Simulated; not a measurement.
# InSb: a sweep of LAPW's basis error target

An exercise on one series of results from a longer session: the logs are not shown, and one member is left open.

The COD entry's cell or inner coordinates are ideal or old and differ from later refinements, so a difference from it is no clean test against experiment.

Program: an electronic-structure code. Level of theory: DFT, PBE, all-electron LAPW, scalar-relativistic. These are calculated values, not measurements.

**Starting point**

It takes space group Pmm2 (No. 25, orthorhombic). The conventional cell has a = 2.919 Å, b = 5.618 Å, c = 3.066 Å, α = 90.00°, β = 90.00°, γ = 90.00°. In (site symmetry mm2) is surrounded by 2 Sb at 2.91 Å and 4 In at 2.92 to 3.07 Å. Sb (site symmetry mm2) is surrounded by 2 In at 2.91 Å and 4 Sb at 2.92 to 3.07 Å.

Structure file:

```xyz
2
Lattice="2.9190 0.0000 0.0000 0.0000 5.6180 0.0000 0.0000 0.0000 3.0660" Properties=species:S:1:pos:R:3 pbc="T T T"
In    0.0000    0.0000    0.0000
Sb    0.0000    2.8090    2.2995
```

The geometry is a database entry used as it stands. It may stem from high pressure or temperature, or be incomplete, so it serves as a test cell.

Atoms are numbered in the order of the input: In1, Sb2.

Set-up of the first run:

input.yaml reads:

```yaml
crystal:
  lattice:
    - [2.919, 0.0, 0.0]
    - [0.0, 5.618, 0.0]
    - [0.0, 0.0, 3.066]
  atoms:
    - { symbol: In, position: [0.0, 0.0, 0.0] }
    - { symbol: Sb, position: [0.0, 0.5, 0.75] }
kpoints:
  mp_grid: { grid: [14, 7, 13] }
scf:
  occupations: { method: fermi_dirac, width: 0.08 }
hamiltonian:
  xc: pbe
  pseudopotentials: { kind: all_electron, lapw: { basis_error: 0.03 } }
output:
  forces: true
  stress: true
  eigenvalues: true
```

Run with:

```console
> dft run input.yaml --threads 1 --pin off --max-ram 2048MiB --backend cpu --events-out ev --progress --plain --runs-dir out
```

Steps of the session up to this table: With basis error target 0.03 eV/atom; With basis error target 0.01 eV/atom; With basis error target 0.003 eV/atom; With basis error target 0.0001 eV/atom.

One table of the session follows, with a row left open; its other results are not shown here.

It belongs to the step «The sweep in one table». 

```
basis error target (eV/atom)  pressure (GPa)
                        0.03           10.00
                        0.01               ?
                       0.003            9.93
                      0.0001            9.92
```

Estimate the missing values for basis error target (eV/atom) = 0.01.

Worked estimate for «pressure (GPa)». A straight line through the neighbours (0.03, 10.00) and (0.003, 9.93) gives 10.00 + (9.93 − 10.00) × (0.01 − 0.03) / (0.003 − 0.03) = 9.95; a parabola fitted to 3 rows on both sides gives 9.95.

The run gave: pressure (GPa): 9.94. In «pressure (GPa)» the line misses by +0.01 and the parabola by +0.01.

Energies are those extrapolated to zero smearing.

Timing: 4 timed runs behind this (inputs of 2 atoms) needed 64 s to 3.5 min of wall time each, on one thread of Arm Neoverse V1. The hosts were shared, so the times are rough. The program was a development build.
